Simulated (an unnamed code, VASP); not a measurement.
## MnH2O2 (Pyrochroite): VASP beside the unnamed code

File INCAR:

```
SYSTEM = MnH2O2
PREC = Accurate ; ENCUT = 520
EDIFF = 1E-7 ; ISMEAR = -5
SIGMA = 0.05 ; LREAL = .False.
LASPH = .True. ; NELM = 150
ALGO = Normal ; ISIF = 2
LWAVE = .False. ; LCHARG = .False.
ISPIN = 2 ; MAGMOM = 4 0 0 0 0
LORBIT = 11 ; LMAXMIX = 4
LDAU = .True. ; LDAUTYPE = 2
LDAUL = 2 -1 -1 ; LDAUU = 7 0 0
LDAUJ = 0 0 0 ; LDAUPRINT = 1
LOPTICS = .True. ; NBANDS = 62
NEDOS = 2000 ; CSHIFT = 0.1
```

The input KPOINTS:

```
regular mesh
0
Gamma
  9 9 6
  0 0 0
```

POSCAR

```
MnH2O2
1.0
    3.1609136852      0.0000000000      0.0000000000
   -1.5804568426      2.7374315506      0.0000000000
    0.0000000000      0.0000000000      4.3571979415
Mn O H
1 2 2
Cartesian
    0.0000000000      0.0000000000      0.0000000000
    1.5804568428      0.9124771834      3.3724712067
   -0.0000000002      1.8249543672      0.9847267348
    1.5804568428      0.9124771834      2.4138876596
   -0.0000000002      1.8249543672      1.9433102819
```

input.yaml

```yaml
crystal:
  lattice:
    - [3.1609136852, 0.0, 0.0]
    - [-1.5804568426, 2.7374315506, 0.0]
    - [0.0, 0.0, 4.3571979415]
  atoms:
    - { symbol: Mn, position: [0.0, 0.0, 0.0], spin: 4.0 }
    - { symbol: O, position: [0.6666666667, 0.3333333333, 0.774] }
    - { symbol: O, position: [0.3333333333, 0.6666666667, 0.226] }
    - { symbol: H, position: [0.6666666667, 0.3333333333, 0.554] }
    - { symbol: H, position: [0.3333333333, 0.6666666667, 0.446] }
hamiltonian:
  xc: lda
  pseudopotentials: { kind: paw }
  hubbard: { sites: [{ species: Mn, l: d, u_eff: 7.0 }] }
magnetization:
  spin_polarized: true
kpoints:
  mp_grid: { grid: [9, 9, 6] }
scf:
  occupations: { method: tetrahedron }
  n_extra_bands: 20
output:
  optics: { e_range: [0, 14], sigma: 0.1, nscf_kmesh: { grid: [12, 12, 8] } }
```

Change from the starting cell: volume scaled by 0.92.

Alike in both runs: task optical spectrum; functional LDA; k mesh 9 × 9 × 6; occupations tetrahedron; collinear spin, ferromagnetic start; Hubbard terms Mn d U = 7 eV.

|  | VASP | unnamed code |
| --- | --- | --- |
| version | VASP 6.6.1 | unnamed code |
| potentials or method | VASP PAW LDA potentials, release 64 (Mn_pv, O, H) | unnamed-code PAW |
| plane-wave cutoff (eV) | 520 | 420 |
| valence electrons in the cell | 27 | 29 |

```csv
,VASP,unnamed code,unnamed code less VASP
gap on the k mesh at the Fermi level (eV),1.91,1.90,-0.007
least direct gap on the mesh (eV),2.16,2.18,+0.017
net moment per atom (μB),1.00,1.00,0.000
size of the moment on the site where the two differ most (μB),4.66,4.15,-0.510
```

Site moments also hang on the region over which each program counts them. The programs project onto different local orbitals, so the same U acts differently. The two sets of potentials don't hold the same shells in valence.

Caveats: spectra need much finer meshes, so this one isn't converged; independent-particle spectra lack excitons; a cell with one magnetic atom can't hold antiferromagnetic order, which such compounds often take; an odd mesh through Γ misses points on the zone boundary, where band edges often lie (VASP); the magnetic or orbital state may not be the lowest (unnamed code); odd divisions of the mesh miss points on the zone boundary, where band edges often lie, so the gap on the mesh can be too wide (unnamed code). The state reached can hang on the start; a lower one may exist.

How long it took:

|  | VASP | unnamed code |
| --- | --- | --- |
| wall time | not given | 130 s |
| run on | 1 core | 2 threads |
| processor | Intel Xeon 6975P-C (Granite Rapids) | Intel Xeon Platinum 8488C (Sapphire Rapids) |
| launch command | `mpirun -np 1 vasp_std > vasp.out` | `dft run input.yaml --threads 2 --pin off --max-ram 5632MiB --backend cpu --events-out ev --progress --plain --runs-dir out` |

Each run was timed once on a shared host, so it is rough. A time includes anything else that the run computed. The unnamed code was a development build. These times show the scale of the cost.
